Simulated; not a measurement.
# MnB: from the end of a run back to its start

System: MnB, an experimental structure (space group Pnma); the cell holds 8 atoms. Source: COD entry 4003013, which need not be the ambient phase.

```xyz
8
Lattice="5.5632 0.0000 0.0000 0.0000 2.9769 0.0000 0.0000 0.0000 4.1472" Properties=species:S:1:pos:R:3 pbc="T T T"
Mn    0.9785    0.7442    0.5011
Mn    1.8031    2.2326    2.5747
Mn    3.7600    0.7442    1.5725
Mn    4.5847    2.2326    3.6461
B     0.1897    0.7442    2.5414
B     2.5919    2.2326    0.4678
B     2.9713    0.7442    3.6794
B     5.3735    2.2326    1.6058
```

Site labels below count the atoms in this order, from 1.

Computed with a development build ahead of 0.2.0, DFT, PBE, PAW, plane waves, scalar-relativistic.

| Setting | Value |
| --- | --- |
| Plane-wave cutoff | 420 eV |
| k-point mesh | 4×7×5 (Γ-centred) |
| Occupations | Fermi–Dirac smearing, 0.05 eV |

Site moments are integrals over atomic spheres and don't add up to the total.

In a plain SCF nothing is tried after convergence.

One run gave this history:

| iteration | Harris–Foulkes energy + 16223 (eV) | largest residual (eV) | M (μB) | absolute moment (μB) |
| --- | --- | --- | --- | --- |
| 1 | 0.6616 | 1.29e+01 | 0.00 | 12.19 |
| 2 | 2.7592 | 6.73e+00 | 0.00 | 12.51 |
| 3 | 2.3968 | 4.43e+00 | 0.00 | 11.97 |
| 4 | 0.9417 | 8.44e-01 | 0.00 | 9.50 |
| 5 | 0.7589 | 2.90e-01 | 0.00 | 8.21 |
| 6 | 0.7420 | 1.14e-01 | 0.00 | 7.00 |
| 7 | 0.7251 | 5.10e-01 | -0.03 | 7.02 |
| 8 | 0.7511 | 2.50e-02 | 0.01 | 7.05 |
| 9 | 0.7526 | 3.46e-04 | 0.00 | 6.98 |
| 10 | 0.7526 | 1.17e-04 | 0.00 | 6.96 |
| 11 | 0.7526 | 5.03e-06 | 0.00 | 6.95 |
| 12 | 0.7525 | 2.27e-06 | 0.00 | 6.95 |
| 13 | 0.7525 | 6.38e-08 | 0.00 | 6.95 |
| 14 | 0.7525 | 8.33e-09 | 0.00 | 6.95 |

It ended antiferromagnetic, site moments Mn1 1.54, Mn2 -1.54, Mn3 1.54, Mn4 -1.54 μB, total 0.00 μB per cell, no gap on the k-mesh.

Question: These set-ups ended in different states. Which one gave the run above?
A. opposed moments +-+-, plain SCF [Mn1 4.50, Mn2 -4.50, Mn3 4.50, Mn4 -4.50 μB]
B. opposed moments ++--, plain SCF [Mn1 4.50, Mn2 4.50, Mn3 -4.50, Mn4 -4.50 μB]
C. usual moments times 0.5, signs ++++, plain SCF [Mn1 2.25, Mn2 2.25, Mn3 2.25, Mn4 2.25 μB]

Answer: A. The others ended as follows, with energies against this run: “usual moments times 0.5, signs ++++, plain SCF” ferromagnetic, -89.8 meV/atom; “opposed moments ++--, plain SCF” antiferromagnetic, -7.7 meV/atom.

Run times: 3 timed runs behind this (inputs of 8 atoms) took 10 to 18 s of wall time each, on 2 threads (processor not recorded).
